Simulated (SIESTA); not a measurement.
## TiAu under changes of volume

One of the cells (17.228 Å³/atom); the others are scaled copies at fixed shape and fractional positions:

```
Au Ti
1.0
     3.25400    0.00000    0.00000
     0.00000    3.25400    0.00000
     0.00000    0.00000    3.25400
Au Ti
1 1
Direct
  0.00000 0.00000 0.00000
  0.50000 0.50000 0.50000
```

Measurements of this composition are mostly on another form, of space group No. 51.

* Program: SIESTA 5.4.2
* Functional: LDA
* Potentials or basis: PseudoDojo 0.4 standard (LDA files)
* Basis: DZP (energy shift 0.003 Ry; two zetas on semicore shells)
* Grid cutoff: 800 Ry
* Energy shift: 0.003 Ry
* k mesh: 8 × 8 × 8
* Occupations: fermi-dirac, width 0.05 eV
* Spin: no spin polarisation

| volume (Å³/atom) | energy over the lowest point (meV/atom) | pressure (GPa) |
| --- | --- | --- |
| 16.194 | 0.00 | 0.7 |
| 16.538 | 2.57 | -2.8 |
| 16.883 | 12.24 | -5.9 |
| 17.228 | 28.40 | -8.8 |
| 17.572 | ? | ? |
| 17.917 | 77.01 | -13.5 |
| 18.261 | 108.29 | -15.4 |

**Question.** What does the run at 17.572 Å³/atom give?

**Answer.** Energy over the lowest point 50.18 meV/atom; pressure -11.2 GPa.

Worked out: A Birch-Murnaghan fit of order 3 (a polynomial in V^(-2/3)) to the other rows has its minimum at 16.25 Å³/atom with B0 = V·E''(V) = 173 GPa and B' = 4.5. It gives 50.14 meV/atom at 17.572 Å³/atom, against the run's 50.18, and -dE/dV = -11.3 GPa, against -11.2.

Energies are extrapolated to zero smearing.

Caveats: short orbitals over semicore shells can move pressures by several GPa; the basis of atomic orbitals isn't converged, which shifts pressures, moduli and gaps.

Cost: 7 timed runs behind this (LDA single point; inputs of 2 atoms) needed 54 to 69 s of wall time each (median 62 s), on one thread of Arm Neoverse V2. Launch command of the longest: `siesta < TiAu.fdf > TiAu.out 2>&1`. The hosts were shared with other jobs, which can slow a run.
